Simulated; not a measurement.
## How GaN relaxes around defects on N sites

Host: GaN (wurtzite type, P6_3mc), a cell from the COD. Each run holds one defect in a supercell and relaxes the ions at the host's lattice; DFT with the program (plane waves and PAW, scalar-relativistic, PBE). Charged cells have a uniform background.

```
  defect  cell charge  atoms in the cell  neighbours in the host (Å)  after relaxing (Å)  change (%)  gap on the mesh (eV)
 vacancy           +1                 47           4 Ga at 1.93–1.99           1.92–1.97        -0.3                   2.0
 C for N           -1                 48           4 Ga at 1.93–1.99                1.92        -1.4                   1.5
 O for N            0                 48           4 Ga at 1.93–1.99                2.01        +3.4                  none
 O for N           +1                 48           4 Ga at 1.93–1.99           2.02–2.04        +4.1                   1.8
 P for N            0                 48           4 Ga at 1.93–1.99                   ?           ?                     ?
As for N            0                 48           4 Ga at 1.93–1.99           2.22–2.25       +14.7                   1.1
```

Q: Estimate the withheld values for P for N.

A: after relaxing (Å): 2.17–2.20; change (%): +12.1; gap on the mesh (eV): 1.5. The neighbours move outwards for O for N (0), O for N (+1), P for N and As for N. They move inwards for C for N (-1). The widest shell is that of As for N (+14.7 %), the tightest that of C for N (-1) (-1.4 %). Over the substituted atoms the rank correlation of the mean distance with the covalent radius of the new atom is 0.67; the charge of the cells differs too. For O for N the cell charge alone (+0 or +1) moves the mean distance from 2.01 to 2.02 Å.

The perfect cells hold 48 atoms, so the defects feel their images. No gap above 0.1 eV remains in the cell of O for N (0), so the state there may be spread over the cell or only partly filled; the count of electrons, a small gap of the host in PBE or the small cell can cause that. The calculated pressure of the neutral cells reaches 14 GPa. The atoms started on their sites, so minima off the site may be missed. Runs in which the defect rebuilt its surroundings (a neighbour moved by more than 0.75 Å, or the shell split) are left out, so the table shows the tamer cases.

Timing: 6 timed runs behind this (inputs of 47 to 48 atoms) took 2 to 8.8 min of wall time each (median 5.1 min), on 4 threads of various AMD EPYC and Intel Xeon processors. Launch command: `dft run input.yaml --threads 4 --pin off --max-ram 8192MiB --backend cpu --events-out ev --progress --plain --runs-dir out`. The machines were shared with other jobs. The program was a development build.
